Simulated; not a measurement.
Set up this calculation, as the native input.

```
Task                : relaxation of cell and atoms
Functional          : revPBE
Dispersion          : D3(BJ)
Potentials or basis : built-in PAW
Cutoff              : 420 eV (not typed: the program's choice for these potentials)
k mesh              : 9 × 9 × 7
Occupations         : fermi-dirac, width 0.05 eV
Spin                : no spin polarisation
```

The system is NbRh.

```xyz
2
Lattice="2.8420 0.0000 0.0000 0.0000 2.8420 0.0000 0.0000 0.0000 3.8090" Properties=species:S:1:pos:R:3 pbc="T T T"
Rh    1.4210    1.4210    1.9045
Nb    0.0000    0.0000    0.0000
```

The input as run:

input.yaml

```yaml
crystal:
  lattice:
    - [2.842, 0.0, 0.0]
    - [0.0, 2.842, 0.0]
    - [0.0, 0.0, 3.809]
  atoms:
    - { symbol: Rh, position: [0.5, 0.5, 0.5] }
    - { symbol: Nb, position: [0.0, 0.0, 0.0] }
hamiltonian:
  xc: revpbe
  pseudopotentials: { kind: paw }
  dispersion: d3bj
kpoints:
  mp_grid: { grid: [9, 9, 7] }
scf:
  occupations: { method: fermi_dirac, width: 0.05 }
output:
  forces: true
  stress: true
  eigenvalues: true
  write_density: true
  write_potential: true
  elf: true
  volumetric_format: npy
relax:
  f_tol: 0.01
  max_steps: 40
  cell: { stress_tol: 0.05 }
```

Potentials or basis: built-in PAW.

The run is started by

```console
$ dft run input.yaml --threads 2 --pin off --max-ram 5632MiB --backend cpu --events-out ev --progress --plain --runs-dir out
```

Results of the run:

```yaml
Relaxed_volume: 15.07 Å³/atom
Relaxed_cell: a = 2.805 Å, b = 2.805 Å, c = 3.830 Å, α = 90.00°, β = 90.00°, γ = 90.00°
Space_group_after_relaxing_to_0.05_Å: P4/mmm (No. 123)
Energy_gained_by_relaxing: 7.1 meV/atom
Ionic_steps: 5
Pressure_after_relaxing: 0.0 GPa
Band_gap_on_the_k_mesh: none (metal or under the smearing width)
```

Caveat: the plane-wave basis is chosen anew once the cell has moved, so the energies of steps on either side of that aren't comparable; pairwise dispersion overbinds metals, which lowers pressure and volume; the PAW data sets come from PBE, with cores solved anew for the run's functional, which leaves a small shift of forces and pressure.

Wall time 6.6 s on 2 threads of Arm Neoverse V2, with other jobs on the host, peak memory 0.33 GiB.
